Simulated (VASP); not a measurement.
# Settings for HgTe: relaxation of the atoms

HgTe, P1 (no. 1), 8 atoms in the cell. PBE, relaxation of the atoms; PAW potentials Hg, Te (PBE set). VASP 6.6.1.

Wanted: energy within 1 meV/atom; two shortest distances of each atom within 0.01 Å.

POSCAR:
```
HgTe
1.0
    6.3600000000      0.0000000000      0.0000000000
    0.0000000000      6.3600000000      0.0000000000
    0.0000000000      0.0000000000      6.3600000000
Hg Te
4 4
Direct
    0.0070260000      0.0045250000      0.0009740000
    0.4890660000      0.5054370000      0.0022370000
    0.4974130000      0.0019050000      0.5013460000
    0.0064660000      0.4958840000      0.5033300000
    0.4952390000      0.4938000000      0.4921220000
    0.0097850000     -0.0039930000      0.4941880000
   -0.0052560000      0.4927730000     -0.0025370000
    0.5002600000      0.0096710000      0.0083410000
```

The series start from Force threshold EDIFFG (eV/Å): -0.02; Electronic threshold EDIFF (eV): 1e-6; Relaxation method: conjugate gradient, POTIM 0.5; Mixing and least electronic steps: default. Each series keeps the choices made before it, and each single choice may use up half of a tolerance.

## Force threshold EDIFFG (eV/Å)

| Force threshold EDIFFG (eV/Å) | Energy less reference (meV/atom) | Two shortest distances of each atom, largest deviation (Å) | Time (s) |
|---|---|---|---|
| -0.1 | 0.7 | 0.044 | 8.8 |
| -0.05 | 0.2 | 0.036 | 17 |
| -0.03 | 0.2 | 0.036 | 16 |
| -0.02 | 0.1 | 0.043 | 21 |
| -0.01 | 0.0 | 0.019 | 26 |
| -0.005 | 0.0 | 0.009 | 34 |
| -0.002 (reference) | 0.0 | 0.000 | 45 |

Chosen: -0.002; the next looser run is off by more than half of the tolerance, so convergence isn't shown beyond this value.

## Electronic threshold EDIFF (eV)

| Electronic threshold EDIFF (eV) | Energy less reference (meV/atom) | Two shortest distances of each atom, largest deviation (Å) | Time (s) |
|---|---|---|---|
| 0.001 | 0.0 | 0.015 | 60 |
| 0.0001 | 0.0 | 0.013 | 42 |
| 1e-5 | 0.0 | 0.001 | 60 |
| 1e-6 | 0.0 | 0.001 | 45 |
| 1e-7 (reference) | 0.0 | 0.000 | 54 |

Chosen: 1e-5, the loosest value from which every tighter one stays within half of the tolerance.

The looser choice saves no time here (60 s against 54 s for 1e-7).

## Relaxation method

| Relaxation method | Energy less reference (meV/atom) | Two shortest distances of each atom, largest deviation (Å) | Time (s) |
|---|---|---|---|
| conjugate gradient, POTIM 0.5 | 0.0 | 0.000 | 60 |
| conjugate gradient, POTIM 0.2 | 0.0 | 0.002 | 52 |
| conjugate gradient, POTIM 1.0 | 0.0 | 0.007 | 42 |
| quasi-Newton, POTIM 0.5 | 0.0 | 0.006 | 94 |
| quasi-Newton, POTIM 0.3, 10 steps kept | 0.0 | 0.012 | 57 |
| quasi-Newton, POTIM 0.5, at least 5 electronic steps | 0.0 | 0.002 | 59 |
| damped dynamics, POTIM 0.2, SMASS 0.4 | 0.0 | 0.005 | 162 |
| damped dynamics, POTIM 0.4, SMASS 0.8 | 0.0 | 0.005 | 162 |
| velocity quench, POTIM 0.1 | 0.0 | 0.005 | 49 |

Chosen: velocity quench, POTIM 0.1; it saves 11.2 s of 60.

## Mixing and least electronic steps

| Mixing and least electronic steps | Energy less reference (meV/atom) | Two shortest distances of each atom, largest deviation (Å) | Time (s) |
|---|---|---|---|
| default | 0.0 | 0.000 | 49 |
| MAXMIX 40 | 0.0 | 0.007 | 50 |
| NELMIN 4 | 0.0 | 0.002 | 56 |
| NELMIN 4, MAXMIX 40 | 0.0 | 0.001 | 57 |
| ALGO Fast | 0.0 | 0.003 | 100 |

Chosen: default; no other choice that stays within half of the tolerance saves 30 % of the time.

## All choices together

| Input | Energy less reference (meV/atom) | Two shortest distances of each atom, largest deviation (Å) | Time (s) |
|---|---|---|---|
| program defaults (naive) | 0.2 | 0.036 | 10 |
| chosen settings | 0.0 | 0.004 | 49 |
| reference settings throughout | 0.0 | 0.000 | 54 |

The chosen settings stay within the tolerance of the reference run, but the reference itself isn't shown to be converged in: Force threshold EDIFFG (eV/Å).

The naive input against the chosen one: PREC left to the program instead of Normal; EDIFF left to the program instead of 1e-5; IBRION 2 instead of 3; NSW 50 instead of 150; EDIFFG left to the program instead of -0.002; POTIM 0.5 instead of 0.1.

## The input

INCAR:
```
PREC = Normal
ENCUT = 300
EDIFF = 1E-5
ISMEAR = 0
SIGMA = 0.05
LREAL = False
LASPH = True
NELM = 100
ALGO = Normal
LWAVE = False
LCHARG = False
IBRION = 3
NSW = 150
ISIF = 2
EDIFFG = -0.002
POTIM = 0.1
KPAR = 8
```

KPOINTS:
```
k-points
0
Gamma
  3 3 3
```

Commands:
```
cat potpaw_PBE.64/Hg/POTCAR potpaw_PBE.64/Te/POTCAR > POTCAR
mpirun -np 8 vasp_std > vasp.out
```

Limits: this is another structure than the stable one of the compound; the start was distorted on purpose (atoms moved at random), so the space group given is the start's and not the crystal's.

The chosen input took VASP 6.6.1 49 s on 8 cores (Intel Xeon 6975P-C (Granite Rapids)), a shared host.

## An input that fails: ionic step far too long

VASP's message: internal error in: us.F  at line: 1398 internal ERROR SETYLM_AUG: 30 -21 52 52 29 1 -22 If you are not a developer, you should not encounter this problem. Please submit a bug report.

Changes against the starting input:
```
- NELM = 100
- IBRION = 2
- NSW = 150
- POTIM = 0.5
+ NELM = 60
+ IBRION = 3
+ NSW = 30
+ POTIM = 5.0
+ SMASS = 0.4
```
